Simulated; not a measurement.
Starting structure of a cell relaxation (symmetry kept):

```yaml
crystal:
  lattice:
    - [3.25500, 0.00000, 0.00000]
    - [0.00000, 3.25500, 0.00000]
    - [0.00000, 0.00000, 3.25500]
  atoms:
    - { symbol: Zr, position: [0.50000, 0.50000, 0.50000] }
    - { symbol: Rh, position: [0.00000, 0.00000, 0.00000] }
```

Level of theory: DFT PBE, scalar-relativistic, plane waves, PAW.

Settings: cutoff 420 eV, Γ-centred mesh 14×14×14 on the computed 2-atom cell, Gaussian smearing of 0.10 eV; no spin polarisation.

Question: What does it relax to?

Answer: The volume rises by 0.64 Å³/atom to 17.88 Å³/atom, and the energy falls by 12.3 meV/atom. Final structure:
```
CELL_PARAMETERS angstrom
3.29485 0.00000 0.00000
0.00000 3.29485 0.00000
0.00000 0.00000 3.29485
ATOMIC_POSITIONS crystal
Zr 0.50000 0.50000 0.50000
Rh 0.00000 0.00000 0.00000
```

Course of the relaxation (steps run on the plane waves of an earlier cell, and the basis is chosen afresh near the end, so energy and pressure can step there; trial steps that raised the energy were taken back; energies are free energies):

```json
{"step": "1", "E − E_final (meV/atom)": "12.3", "P (GPa)": "6.41", "V (Å³/atom)": "17.24"}
{"step": "2", "E − E_final (meV/atom)": "51.5", "P (GPa)": "-10.70", "V (Å³/atom)": "19.30"}
{"step": "3", "E − E_final (meV/atom)": "0.5", "P (GPa)": "-0.74", "V (Å³/atom)": "17.96"}
{"step": "4", "E − E_final (meV/atom)": "0.2", "P (GPa)": "-0.04", "V (Å³/atom)": "17.88"}
{"step": "5", "E − E_final (meV/atom)": "0.0", "P (GPa)": "-0.04", "V (Å³/atom)": "17.88"}
```

Time and hardware: a run of the PBE cell relaxation behind this (2 atoms in its input) needed 23 s (wall time) on one thread of Arm Neoverse V1. Command: `dft run input.yaml --threads 1 --pin off --max-ram 2560MiB --backend cpu --events-out ev --progress --plain --runs-dir out`. The host was shared, so the time is rough. The program was a development build.
